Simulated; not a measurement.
**Na2BeH4: gradients before and after relaxing the atoms**

Start: a Materials Project structure (computed, not necessarily an observed phase), atoms as given.

Space group P2_1/m (No. 11); a = 5.0056, b = 4.9398, c = 6.6863 Å, β = 100.78°.

```
site  Wyckoff  site symmetry       x       y       z
 Na1       2e              m  0.7227  0.7500  0.0294
 Na3       2e              m  0.2539  0.2500  0.4665
  Be       2e              m  0.2793  0.7500  0.2176
  H7       2e              m  0.9330  0.2500  0.6627
  H8       2e              m  0.8229  0.2500  0.9977
  H9       4f              1  0.5466  0.4803  0.7360
```

One atom of each set is listed.

Method: Kohn–Sham DFT, PBE, plane waves and PAW (field gradients read without the response of the frozen cores, which leaves them typically 4 to 6 % off), scalar-relativistic, 420 eV cutoff, Γ-centred 6×6×4 k-points, Fermi–Dirac smearing 0.02 eV.

The largest force at the start is 0.037 eV/Å. Relaxing the ions at fixed cell moves them by 0.023 Å at most (atom 3, Na) and 0.016 Å rms. End positions:

Na1 (0.7249, 0.7500, 0.0289)
Na3 (0.2498, 0.2500, 0.4643)
Be (0.2821, 0.7500, 0.2192)
H7 (0.9300, 0.2500, 0.6609)
H8 (0.8209, 0.2500, 0.9961)
H9 (0.5440, 0.4805, 0.7349)

```json
{"site": "Na1", "moved (Å)": "0.012", "first shell before": "9 H at 2.32–2.70 Å", "first shell after": "9 H at 2.31–2.71 Å", "V_zz before (10²¹ V/m²)": "-0.33", "η before": "0.70"}
{"site": "Na3", "moved (Å)": "0.023", "first shell before": "7 H at 2.26–2.72 Å", "first shell after": "7 H at 2.25–2.71 Å", "V_zz before (10²¹ V/m²)": "0.56", "η before": "0.88"}
{"site": "Be", "moved (Å)": "0.016", "first shell before": "4 H at 1.43–1.45 Å", "first shell after": "4 H at 1.43–1.45 Å", "V_zz before (10²¹ V/m²)": "0.073", "η before": "0.99"}
{"site": "H7", "moved (Å)": "0.017", "first shell before": "1 Be at 1.45 Å", "first shell after": "1 Be at 1.45 Å", "V_zz before (10²¹ V/m²)": "0.92", "η before": "0.05"}
{"site": "H8", "moved (Å)": "0.013", "first shell before": "1 Be at 1.43 Å", "first shell after": "1 Be at 1.44 Å", "V_zz before (10²¹ V/m²)": "0.76", "η before": "0.08"}
{"site": "H9", "moved (Å)": "0.014", "first shell before": "1 Be at 1.43 Å", "first shell after": "1 Be at 1.43 Å", "V_zz before (10²¹ V/m²)": "0.74", "η before": "0.01"}
```

Problem. How do the gradients change?

Solution. 

```json
{"site": "Na1", "V_zz after": "-0.34", "η after": "0.80", "change of V_zz": "-0.01"}
{"site": "Na3", "V_zz after": "0.58", "η after": "0.80", "change of V_zz": "+0.02"}
{"site": "Be", "V_zz after": "0.077", "η after": "0.72", "change of V_zz": "0.00"}
{"site": "H7", "V_zz after": "0.92", "η after": "0.04", "change of V_zz": "0.00"}
{"site": "H8", "V_zz after": "0.76", "η after": "0.08", "change of V_zz": "0.00"}
{"site": "H9", "V_zz after": "0.74", "η after": "0.01", "change of V_zz": "0.00"}
```

No V_zz moves by more than 0.02. In per cent, |V_zz| changes by +3 on Na, 0 on H (all sites that start above 0.5).

Run times: of two timed runs behind this (inputs of 14 atoms), the shorter needed 6.8 s of wall time and the longer 13 s, on one thread of AMD EPYC 9R45 (Zen 5). Launch command: `dft run input.yaml --threads 1 --pin off --max-ram 3072MiB --backend cpu --events-out ev --progress --plain --runs-dir out`. The hosts were shared with other jobs. The program was a development build.
